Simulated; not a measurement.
**Random displacements in Al₂O₃**

The calculation used an electronic-structure code, DFT r2SCAN, scalar-relativistic, plane waves, PAW. Cutoff 500 eV, Γ-centred 6×4×8 k-points, Gaussian smearing of 0.05 eV. No spin polarisation. Energies are free energies at this smearing, counted from the undisturbed cell; pressure is positive in compression.

Zero of the scan (relaxed at this level; this form isn't the usual structure):

```xyz
10
Lattice="4.6290 0.0000 0.0000 0.0000 9.6088 0.0000 0.0000 0.0000 2.9954" Properties=species:S:1:pos:R:3 pbc="T T T"
Al    1.9208    3.1786    1.4977
Al    2.7081    6.4302    1.4977
Al    4.2353    1.6258    0.0000
Al    0.3937    7.9830    0.0000
O     3.3914    2.1389    1.4977
O     0.0000    0.0000    0.0000
O     3.5520    6.9433    0.0000
O     1.0769    2.6655    0.0000
O     1.2376    7.4699    1.4977
O     2.3145    4.8044    1.4977
```

The atoms are displaced (Å, in the unstrained cell):

```tsv
atom	ux	uy	uz
Al1	-0.009	-0.051	0.010
Al2	-0.090	-0.015	-0.074
Al3	0.053	0.023	0.015
Al4	0.060	0.070	0.097
O5	-0.133	-0.010	0.046
O6	-0.028	-0.016	-0.163
O7	0.112	-0.175	-0.077
O8	-0.135	0.007	0.042
O9	0.095	-0.003	-0.060
O10	0.075	0.169	0.164
```

Strain (Voigt, engineering shear): (-0.0022, 0.0053, 0.0086, 0.0813, 0.0261, -0.0276).

(1) What are the energy change, the stress and the forces?

Answers

(1) ΔE = 315.7 meV/atom; stress (xx, yy, zz, yz, xz, xy; compression positive) (4.33, 12.28, -5.72, -7.34, -0.43, 1.03) GPa; gap on the mesh 3.23 eV.
| atom | Fx (eV/Å) | Fy | Fz |
| --- | --- | --- | --- |
| Al1 | -0.34 | 4.77 | -0.02 |
| Al2 | 5.03 | 8.91 | -0.67 |
| Al3 | -4.43 | -3.28 | 0.23 |
| Al4 | -1.15 | -3.46 | -2.35 |
| O5 | 2.21 | -1.27 | -0.45 |
| O6 | -0.35 | 2.90 | 0.08 |
| O7 | 0.00 | 2.22 | 0.19 |
| O8 | 3.65 | 2.29 | 0.51 |
| O9 | -1.38 | 2.27 | 1.69 |
| O10 | -3.24 | -15.36 | 0.80 |

Cost: 1 run of about 2 core-minutes, on Arm Neoverse V2 (shared hosts).